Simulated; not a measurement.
**Rb2TeBr6 and K2TeBr6: one element swapped**

```
Br Te Rb
1.0
     0.00000    5.47097    5.47097
     5.47097    0.00000    5.47097
     5.47097    5.47097    0.00000
Br Te Rb
6 1 2
Direct
  0.75180 0.24820 0.24820
  0.24820 0.75180 0.24820
  0.24820 0.75180 0.75180
  0.75180 0.24820 0.75180
  0.24820 0.24820 0.75180
  0.75180 0.75180 0.24820
  0.00000 0.00000 0.00000
  0.25000 0.25000 0.25000
  0.75000 0.75000 0.75000
```

All energies were calculated with an electronic-structure code (r2SCAN; 500 eV; 4×4×4 Γ-centred mesh; fermi-dirac occupations of width 0.080 eV). Spin: none. Single points at fixed atoms.

Now every Rb is replaced by K on the same fractional sites, and the cell goes from 36.39 to 35.22 Å³ an atom (a = 7.654 Å, b = 7.654 Å, c = 7.654 Å, α = 60.00°, β = 60.00°, γ = 60.00°; 4×4×4 Γ-centred mesh, gaussian occupations of width 0.022 eV).

Task: Give the results for both cells and read them.

Result: The runs give:

| quantity | Rb2TeBr6 | K2TeBr6 |
| --- | --- | --- |
| gap on the mesh (eV) | 2.19 | 2.20 |
| pressure (GPa) | -0.2 | 0.3 |
| formation energy (eV/atom) | -1.187 | -1.136 |

Mean Bader charges in e: Rb +0.89 becomes K +0.90; Br -0.53 → -0.54, Te +1.43 → +1.45. K is about as electronegative as Rb (Pauling 0.82 against 0.82), and the charges barely move. The gap on the mesh goes from 2.19 to 2.20 eV.

Origins: Rb2TeBr6, a known structure type with other elements put in, at an estimated volume; K2TeBr6, a database entry at a slightly scaled volume. An invented cell need not be a known compound.

Caveats: atoms and cells are not relaxed; no spin-orbit coupling, which can shift gaps by tenths of an eV; pressure is positive in compression; a dash marks a value that doesn't apply or isn't given.

Run times: of two timed runs behind this (inputs of 9 atoms), the shorter took 65 s of wall time and the longer 1.7 min, on one thread (processor not recorded). The program was a development build.
